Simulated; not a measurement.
Geometry optimisation: input, command and trajectory.

```yaml
crystal:
  lattice:
    - [3.1304568332, 0.0, 0.0]
    - [-1.5652284166, 2.711055143, 0.0]
    - [0.0, 0.0, 15.3360438061]
  atoms:
    - { symbol: Al, position: [0.0, 0.0, 0.0] }
    - { symbol: "N", position: [0.0, 0.0, 0.125] }
    - { symbol: Al, position: [0.3333333333, 0.6666666667, 0.1666666667] }
    - { symbol: "N", position: [0.3333333333, 0.6666666667, 0.2916666667] }
    - { symbol: Al, position: [0.6666666667, 0.3333333333, 0.3333333333] }
    - { symbol: "N", position: [0.6666666667, 0.3333333333, 0.4583333333] }
    - { symbol: Al, position: [1.0, 1.0, 0.5] }
    - { symbol: "N", position: [0.0, 0.0, 0.625] }
    - { symbol: Al, position: [0.3333333333, 0.6666666667, 0.6666666667] }
    - { symbol: "N", position: [0.3333333333, 0.6666666667, 0.7916666667] }
    - { symbol: Ru, position: [0.6666666667, 0.3333333333, 0.8333333333] }
    - { symbol: "N", position: [0.6666666667, 0.3333333333, 0.9583333333] }
basis:
  ecutwfc: 420
kpoints:
  mp_grid: { grid: [12, 12, 4] }
hamiltonian:
  xc: pbe
scf:
  occupations: { method: gaussian, width: 0.1 }
output:
  forces: true
  stress: true
  eigenvalues: true
  populations: true
relax:
  adjacent_minimum: "off"
  f_tol: 0.01
  max_steps: 45
  cell: { stress_tol: 0.05 }
```

```bash
dft run input.yaml --threads 2 --pin off --max-ram 5120MiB --backend cpu --events-out ev --progress --plain --runs-dir out
```

Method: DFT PBE, scalar-relativistic, plane waves, PAW.

Of 12 frames 10 are shown, positions in Å and forces in eV/Å; the SCF threshold varies from step to step. Steps run on the plane waves of an earlier cell, with a Pulay correction in the pressure. The basis is chosen afresh for the last frame, the zero of the energies, and can be on the way; energy and pressure step there, also at an unchanged geometry. The mark taken_back stands on steps that the optimiser undid.

```xyz
12
Lattice="3.1305 0.0000 0.0000 -1.5652 2.7111 0.0000 0.0000 0.0000 15.3360" Properties=species:S:1:pos:R:3:forces:R:3 pbc="T T T" step=1 free_energy_over_end_meV_per_atom=51.22 pressure_GPa=3.01
Al    0.0000    0.0000    0.0000    0.0000    0.0000   -0.1630
N     0.0000    0.0000    1.9170    0.0000    0.0000    0.1070
Al    0.0000    1.8074    2.5560    0.0000    0.0000   -0.1240
N     0.0000    1.8074    4.4730    0.0000    0.0000    0.0720
Al    1.5652    0.9037    5.1120    0.0000    0.0000   -0.0730
N     1.5652    0.9037    7.0290    0.0000    0.0000    0.0770
Al    1.5652    2.7111    7.6680    0.0000    0.0000   -0.0630
N     0.0000    0.0000    9.5850    0.0000    0.0000    0.1080
Al    0.0000    1.8074   10.2240    0.0000    0.0000   -0.5810
N     0.0000    1.8074   12.1410    0.0000    0.0000   -1.3920
Ru    1.5652    0.9037   12.7800    0.0000    0.0000   -1.1100
N     1.5652    0.9037   14.6970    0.0000    0.0000    3.1420
12
Lattice="3.1341 0.0000 0.0000 -1.5670 2.7142 0.0000 0.0000 0.0000 15.4290" Properties=species:S:1:pos:R:3:forces:R:3 pbc="T T T" step=2 free_energy_over_end_meV_per_atom=23.70 pressure_GPa=-0.30
Al    0.0000    0.0000    0.0693    0.0000    0.0000   -0.4260
N     0.0000    0.0000    1.9808    0.0000    0.0000    0.0660
Al    0.0000    1.8095    2.6023    0.0000    0.0000   -0.0480
N     0.0000    1.8095    4.5147    0.0000    0.0000    0.0420
Al    1.5670    0.9047    5.1394    0.0000    0.0000   -0.0380
N     1.5670    0.9047    7.0518    0.0000    0.0000    0.0350
Al    1.5670    2.7142    7.6761    0.0000    0.0000   -0.0330
N     0.0000    0.0000    9.5879    0.0000    0.0000    0.1070
Al    0.0000    1.8095   10.2091    0.0000    0.0000   -0.0980
N     0.0000    1.8095   12.1358    0.0000    0.0000   -1.3720
Ru    1.5670    0.9047   12.8669    0.0000    0.0000    0.5970
N     1.5670    0.9047   14.8826    0.0000    0.0000    1.1690
12
Lattice="3.1070 0.0000 0.0000 -1.5535 2.6907 0.0000 0.0000 0.0000 15.6969" Properties=species:S:1:pos:R:3:forces:R:3 pbc="T T T" step=3 free_energy_over_end_meV_per_atom=4.46 pressure_GPa=-2.36
Al    0.0000    0.0000    0.1564    0.0000    0.0000   -0.2630
N     0.0000    0.0000    2.0664    0.0000    0.0000    0.0880
Al    0.0000    1.7938    2.6886    0.0000    0.0000   -0.0310
N     0.0000    1.7938    4.5984    0.0000    0.0000    0.0870
Al    1.5535    0.8969    5.2265    0.0000    0.0000   -0.0830
N     1.5535    0.8969    7.1361    0.0000    0.0000    0.0680
Al    1.5535    2.6907    7.7638    0.0000    0.0000   -0.0930
N     0.0000    0.0000    9.6723    0.0000    0.0000    0.0840
Al    0.0000    1.7938   10.2873    0.0000    0.0000    0.4360
N     0.0000    1.7938   12.2128    0.0000    0.0000   -0.6010
Ru    1.5535    0.8969   13.1701    0.0000    0.0000    0.7000
N     1.5535    0.8969   15.2784    0.0000    0.0000   -0.3930
12
Lattice="3.0836 0.0000 0.0000 -1.5418 2.6705 0.0000 0.0000 0.0000 15.7175" Properties=species:S:1:pos:R:3:forces:R:3 pbc="T T T" step=5 free_energy_over_end_meV_per_atom=0.49 pressure_GPa=0.09
Al    0.0000    0.0000    0.1413    0.0000    0.0000    0.0680
N     0.0000    0.0000    2.0610    0.0000    0.0000   -0.0500
Al    0.0000    1.7803    2.6903    0.0000    0.0000    0.0400
N     0.0000    1.7803    4.6049    0.0000    0.0000   -0.0430
Al    1.5418    0.8902    5.2361    0.0000    0.0000    0.0420
N     1.5418    0.8902    7.1502    0.0000    0.0000   -0.0410
Al    1.5418    2.6705    7.7822    0.0000    0.0000    0.0460
N     0.0000    0.0000    9.6966    0.0000    0.0000   -0.0390
Al    0.0000    1.7803   10.3185    0.0000    0.0000    0.0040
N     0.0000    1.7803   12.2077    0.0000    0.0000   -0.1400
Ru    1.5418    0.8902   13.2020    0.0000    0.0000    0.4110
N     1.5418    0.8902   15.2848    0.0000    0.0000   -0.2980
12
Lattice="3.0731 0.0000 0.0000 -1.5366 2.6614 0.0000 0.0000 0.0000 15.7716" Properties=species:S:1:pos:R:3:forces:R:3 pbc="T T T" step=6 free_energy_over_end_meV_per_atom=1.33 pressure_GPa=0.39 taken_back
Al    0.0000    0.0000    0.1652    0.0000    0.0000   -0.4130
N     0.0000    0.0000    2.0603    0.0000    0.0000    0.3320
Al    0.0000    1.7743    2.7160    0.0000    0.0000   -0.3130
N     0.0000    1.7743    4.6099    0.0000    0.0000    0.2790
Al    1.5366    0.8871    5.2654    0.0000    0.0000   -0.2450
N     1.5366    0.8871    7.1620    0.0000    0.0000    0.1660
Al    1.5366    2.6614    7.8129    0.0000    0.0000   -0.1070
N     0.0000    0.0000    9.7146    0.0000    0.0000    0.0180
Al    0.0000    1.7743   10.3486    0.0000    0.0000    0.1940
N     0.0000    1.7743   12.2394    0.0000    0.0000    0.1270
Ru    1.5366    0.8871   13.2739    0.0000    0.0000   -0.3440
N     1.5366    0.8871   15.3189    0.0000    0.0000    0.3070
12
Lattice="3.0833 0.0000 0.0000 -1.5417 2.6702 0.0000 0.0000 0.0000 15.7238" Properties=species:S:1:pos:R:3:forces:R:3 pbc="T T T" step=7 free_energy_over_end_meV_per_atom=0.09 pressure_GPa=-0.08
Al    0.0000    0.0000    0.1416    0.0000    0.0000    0.0160
N     0.0000    0.0000    2.0582    0.0000    0.0000   -0.0130
Al    0.0000    1.7802    2.6918    0.0000    0.0000    0.0050
N     0.0000    1.7802    4.6041    0.0000    0.0000   -0.0110
Al    1.5417    0.8901    5.2396    0.0000    0.0000    0.0060
N     1.5417    0.8901    7.1511    0.0000    0.0000   -0.0040
Al    1.5417    2.6702    7.7875    0.0000    0.0000   -0.0010
N     0.0000    0.0000    9.6986    0.0000    0.0000    0.0060
Al    0.0000    1.7802   10.3249    0.0000    0.0000   -0.0010
N     0.0000    1.7802   12.2129    0.0000    0.0000   -0.0100
Ru    1.5417    0.8901   13.2203    0.0000    0.0000    0.0350
N     1.5417    0.8901   15.2810    0.0000    0.0000   -0.0270
12
Lattice="3.0813 0.0000 0.0000 -1.5406 2.6685 0.0000 0.0000 0.0000 15.7400" Properties=species:S:1:pos:R:3:forces:R:3 pbc="T T T" step=8 free_energy_over_end_meV_per_atom=0.08 pressure_GPa=-0.04 taken_back
Al    0.0000    0.0000    0.1424    0.0000    0.0000   -0.0020
N     0.0000    0.0000    2.0587    0.0000    0.0000   -0.0010
Al    0.0000    1.7790    2.6935    0.0000    0.0000    0.0150
N     0.0000    1.7790    4.6070    0.0000    0.0000   -0.0070
Al    1.5406    0.8895    5.2443    0.0000    0.0000    0.0150
N     1.5406    0.8895    7.1579    0.0000    0.0000   -0.0200
Al    1.5406    2.6685    7.7956    0.0000    0.0000    0.0290
N     0.0000    0.0000    9.7098    0.0000    0.0000   -0.0280
Al    0.0000    1.7790   10.3372    0.0000    0.0000    0.0060
N     0.0000    1.7790   12.2262    0.0000    0.0000   -0.0060
Ru    1.5406    0.8895   13.2366    0.0000    0.0000   -0.0050
N     1.5406    0.8895   15.2956    0.0000    0.0000    0.0050
12
Lattice="3.0820 0.0000 0.0000 -1.5410 2.6691 0.0000 0.0000 0.0000 15.7300" Properties=species:S:1:pos:R:3:forces:R:3 pbc="T T T" step=10 free_energy_over_end_meV_per_atom=0.00 pressure_GPa=-0.01
Al    0.0000    0.0000    0.1425    0.0000    0.0000    0.0010
N     0.0000    0.0000    2.0581    0.0000    0.0000    0.0010
Al    0.0000    1.7794    2.6929    0.0000    0.0000   -0.0010
N     0.0000    1.7794    4.6048    0.0000    0.0000    0.0000
Al    1.5410    0.8897    5.2417    0.0000    0.0000    0.0000
N     1.5410    0.8897    7.1532    0.0000    0.0000    0.0000
Al    1.5410    2.6691    7.7908    0.0000    0.0000   -0.0010
N     0.0000    0.0000    9.7023    0.0000    0.0000    0.0020
Al    0.0000    1.7794   10.3296    0.0000    0.0000    0.0010
N     0.0000    1.7794   12.2178    0.0000    0.0000    0.0000
Ru    1.5410    0.8897   13.2275    0.0000    0.0000   -0.0010
N     1.5410    0.8897   15.2864    0.0000    0.0000   -0.0030
12
Lattice="3.0811 0.0000 0.0000 -1.5405 2.6683 0.0000 0.0000 0.0000 15.7394" Properties=species:S:1:pos:R:3:forces:R:3 pbc="T T T" step=11 free_energy_over_end_meV_per_atom=0.00 pressure_GPa=-0.01
Al    0.0000    0.0000    0.1428    0.0000    0.0000    0.0010
N     0.0000    0.0000    2.0592    0.0000    0.0000    0.0000
Al    0.0000    1.7788    2.6950    0.0000    0.0000   -0.0010
N     0.0000    1.7788    4.6075    0.0000    0.0000    0.0000
Al    1.5405    0.8894    5.2453    0.0000    0.0000   -0.0010
N     1.5405    0.8894    7.1574    0.0000    0.0000    0.0000
Al    1.5405    2.6683    7.7959    0.0000    0.0000   -0.0010
N     0.0000    0.0000    9.7079    0.0000    0.0000    0.0010
Al    0.0000    1.7788   10.3361    0.0000    0.0000    0.0000
N     0.0000    1.7788   12.2245    0.0000    0.0000    0.0000
Ru    1.5405    0.8894   13.2354    0.0000    0.0000    0.0020
N     1.5405    0.8894   15.2949    0.0000    0.0000   -0.0010
12
Lattice="3.0811 0.0000 0.0000 -1.5405 2.6683 0.0000 0.0000 0.0000 15.7394" Properties=species:S:1:pos:R:3:forces:R:3 pbc="T T T" step=12 free_energy_over_end_meV_per_atom=0.00 pressure_GPa=-0.01
Al    0.0000    0.0000    0.1428    0.0000    0.0000    0.0010
N     0.0000    0.0000    2.0592    0.0000    0.0000    0.0000
Al    0.0000    1.7788    2.6950    0.0000    0.0000   -0.0010
N     0.0000    1.7788    4.6075    0.0000    0.0000    0.0000
Al    1.5405    0.8894    5.2453    0.0000    0.0000   -0.0010
N     1.5405    0.8894    7.1574    0.0000    0.0000    0.0000
Al    1.5405    2.6683    7.7959    0.0000    0.0000   -0.0010
N     0.0000    0.0000    9.7079    0.0000    0.0000    0.0000
Al    0.0000    1.7788   10.3361    0.0000    0.0000    0.0000
N     0.0000    1.7788   12.2245    0.0000    0.0000    0.0000
Ru    1.5405    0.8894   13.2354    0.0000    0.0000    0.0020
N     1.5405    0.8894   15.2949    0.0000    0.0000   -0.0010
```

The run took 4.2 min on 2 threads of Intel(R) Xeon(R) Platinum 8488C (Sapphire Rapids) (shared host), peak memory 0.65 GiB.